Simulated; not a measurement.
Write the native input for the program that does the following.

| Quantity | Value |
| --- | --- |
| Task | single point |
| Functional | revPBE-LDA |
| Potentials or basis | all-electron LAPW, point nuclei |
| Cutoff | 183 eV (chosen from the basis error) |
| Basis error allowed | 0.001 eV/atom |
| k mesh | 8 × 8 × 8 |
| Occupations | tetrahedron |
| Spin | no spin polarisation |
| Other functionals evaluated on the density | PBEsol, RPBE, LDA |

YSb:

```
Sb Y
1.0
     0.00000    3.09500    3.09500
     3.09500    0.00000    3.09500
     3.09500    3.09500    0.00000
Sb Y
1 1
Direct
  0.00000 0.00000 0.00000
  0.50000 0.50000 0.50000
```

The input as run:

input.yaml

```yaml
crystal:
  lattice: { a: 6.19, b: 6.19, c: 6.19, alpha: 90.0, beta: 90.0, gamma: 90.0 }
  space_group: 225
  setting: { hermann_mauguin: Fm-3m }
  reduce_to_primitive: true
  atoms:
    - { symbol: Sb, position: [0.0, 0.0, 0.0] }
    - { symbol: "Y", position: [0.5, 0.0, 0.0] }
kpoints:
  mp_grid: { grid: [8, 8, 8] }
scf:
  occupations: { method: tetrahedron }
hamiltonian:
  xc: { exchange: revpbe, correlation: lda }
  pseudopotentials:
    kind: all_electron
    lapw: { basis_error: 0.001 }
    nuclear_model: point
output:
  forces: true
  stress: true
  eigenvalues: true
  xc_energy_on_converged_density: [pbesol, rpbe, lda]
```

Potentials or basis: all-electron LAPW, point nuclei.

Command:

```console
$ dft run input.yaml --threads 1 --pin off --max-ram 2560MiB --backend cpu --events-out ev --progress --plain --runs-dir out
```

It gave:

```yaml
Pressure: 6.6 GPa
Band_gap_on_the_k_mesh: none (metal or under the smearing width)
```

Caveat: with tetrahedron occupations forces and stress needn't match the slope of the energy.

Run time: 5.9 s on 1 thread of Intel(R) Xeon(R) 6975P-C (Granite Rapids) (shared host), peak memory 0.35 GiB.
